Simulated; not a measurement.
**BaSr: how the free axis answers a strain**

BaSr, Cmmm, a = 4.952 Å, b = 6.876 Å, c = 6.854 Å. The structure is a Materials Project entry; whether it is the stable form wasn't checked. The program: PBE, PAW, 420 eV, Γ-centred 8×6×6 mesh on 4 atoms, Gaussian smearing 0.10 eV; no spin polarisation. Series: uniaxial strain along c, with a, b and atoms relaxed; x is the strain in per cent. y is the change of a in per cent of 4.952 Å.

| x (%) | y (%) |
| --- | --- |
| -3.0 | ? |
| -2.0 | 1.97 |
| -1.0 | 0.74 |
| 0.0 | 0.00 |
| 1.0 | -1.20 |
| 2.0 | -2.09 |

Task: Fit y = c1 x + c2 x² to the other rows, say what c1 measures, and predict the missing y.

Result: Least squares on the rows shown. y = −1.006 x − 0.02765 x². So −c1 = 1.006 is Poisson's ratio for this pair of axes, over the isotropic limit of 0.5, which a direction in an anisotropic crystal may pass. Along b the same runs (not shown) give -0.39: b grows with the strained axis. With a term in x³ added, the coefficient of x becomes -0.9550, 5 % less, which shows how far this figure hangs on the form. At x = -3.0 the fit asked for gives 2.77 %. The run gave 3.33 %, so the fit is 0.56 % too low, 10 % of the span of the series, against an rms of 0.15 % on the fitted rows. The row lies outside the fitted range. With a term in x³ added, a fit to the same known rows predicts 3.02 %, which recovers part of the miss; the known rows don't hold the rest.

Wall-clock times with 4 atoms in the input, where recorded: PBE single point, 21 s; PBE cell relaxation (5 runs), 94 s to 2.5 min each. They ran on one thread (processor not recorded). Launch command of the longest: `dft run input.yaml --threads 1 --pin off --max-ram 1331MiB --backend cpu --events-out ev --progress --plain --runs-dir out`. This isn't a like-for-like benchmark. The program was a development build.
